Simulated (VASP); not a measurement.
The system is FeNi.

```
Fe Ni
1.0
     2.51218    0.00000    0.00000
     0.00000    2.51218    0.00000
     0.00000    0.00000    3.53076
Fe Ni
1 1
Direct
  0.00000 0.00000 0.00000
  0.50000 0.50000 0.50000
```

The cell is a database's computed one.

* Program: VASP 6.6.1
* Task: relaxation of cell and atoms
* Functional: PBE
* Potentials or basis: VASP PAW PBE potentials, release 64 (Fe, Ni)
* Cutoff: 600 eV
* k mesh: 6 × 6 × 6
* Occupations: gaussian, width 0.1 eV
* Spin: collinear spin, typed start
* Starting moments: [2.93, 0.8] μB

At the start: pressure 3.5 GPa; volume 11.14 Å³/atom.

Q: How do energy, volume and symmetry change on relaxing?

A: Over 4 steps the energy falls by 3.0 meV/atom and the volume is 11.35 Å³/atom (+1.9 %); space group P4/mmm (No. 123, to 0.05 Å); moment 3.34 μB per cell.

Step by step:
| step | energy change (eV) | largest force (eV/Å) | pressure (GPa) | volume (Å³) |
| --- | --- | --- | --- | --- |
| 1 | 0.0000 | 0.0000 | 3.48 | 22.28 |
| 2 | -0.0023 | 0.0000 | -2.98 | 23.07 |
| 3 | -0.0054 | 0.0000 | -0.28 | 22.73 |
| 4 | -0.0061 | 0.0000 | -0.12 | 22.70 |

Final structure:
```
CELL_PARAMETERS angstrom
2.51855 0.00000 0.00000
0.00000 2.51855 0.00000
0.00000 0.00000 3.57842
ATOMIC_POSITIONS crystal
Fe 0.00000 0.00000 0.00000
Ni 0.50000 0.50000 0.50000
```

Caveat: the k mesh is coarse (spacing up to 0.42 Å⁻¹), so the values aren't converged.

Cost: the PBE cell relaxation behind this (2 atoms in its input) took 79 s of wall time on one MPI rank of Intel Xeon Platinum 8259CL (Skylake/Cascade Lake). Command: `mpirun -np 1 vasp_std > vasp.out`. The host was shared with other jobs, which can slow a run.
